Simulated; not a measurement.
Relaxation of MnN

Computed with an electronic-structure code, DFT PBEsol, scalar-relativistic, plane waves, PAW. Run with 420 eV cutoff, 14×14×10 k-mesh, Gaussian smearing of 0.10 eV, no spin polarisation.

What was changed: biaxial strain in the a-b plane, c and atoms relaxed: +2.0 %.

Input:

```yaml
crystal:
  lattice:
    - [2.1431981949, 2.1431981949, 0.0]
    - [-2.1431981949, 2.1431981949, 0.0]
    - [0.0, 0.0, 4.1519212089]
  atoms:
    - { symbol: Mn, position: [0.0, 0.0, 0.0] }
    - { symbol: Mn, position: [0.5, 0.5, 0.5] }
    - { symbol: "N", position: [0.5, 0.0, 0.75] }
    - { symbol: "N", position: [0.0, 0.5, 0.25] }
basis:
  ecutwfc: 420
kpoints:
  mp_grid: { grid: [14, 14, 10] }
hamiltonian:
  xc: pbesol
scf:
  occupations: { method: gaussian, width: 0.1 }
output:
  forces: true
  stress: true
  eigenvalues: true
relax:
  adjacent_minimum: "off"
  f_tol: 0.008
  max_steps: 40
  cell: { stress_tol: 0.05, fix: [a, b, gamma] }
```

F is the free energy. Steps run on the plane waves of an earlier cell, but the last one, and at times one on the way, on a freshly chosen basis, so a repeated geometry can differ a little in energy. The held parts of the cell keep their stress, so P needn't end at zero.

Steps:

```
step F − F(1) (eV) largest force component (eV/Å) V (Å³/atom) P (GPa)
   1         0.0000                           0.000        9.536    -7.81
   2        -0.0092                           0.000        9.457    -5.61
   3        -0.0129                           0.000        9.379    -3.35
   4        -0.0129                           0.000        9.381    -3.40
   5        -0.0112                           0.000        9.381    -3.48
   6        -0.0112                           0.000        9.377    -3.37
   7        -0.0112                           0.000        9.377    -3.37
```

Relaxed structure:

```
CELL_PARAMETERS angstrom
2.14320 2.14320 0.00000
-2.14320 2.14320 0.00000
0.00000 0.00000 4.08276
ATOMIC_POSITIONS crystal
Mn 0.00000 0.00000 0.00000
Mn 0.50000 0.50000 0.50000
N 0.50000 0.00000 0.75000
N 0.00000 0.50000 0.25000
```

Symmetry: I-4m2, No. 119, tetragonal system. Conventional cell: a = 3.031 Å, b = 3.031 Å, c = 4.083 Å, α = 90.00°, β = 90.00°, γ = 90.00°. Around Mn (site symmetry -4m2) lie 4 N at 1.83 Å. N (site symmetry -4m2) is surrounded by 4 Mn at 1.83 Å.

The run converged. The run took about 3 core-minutes.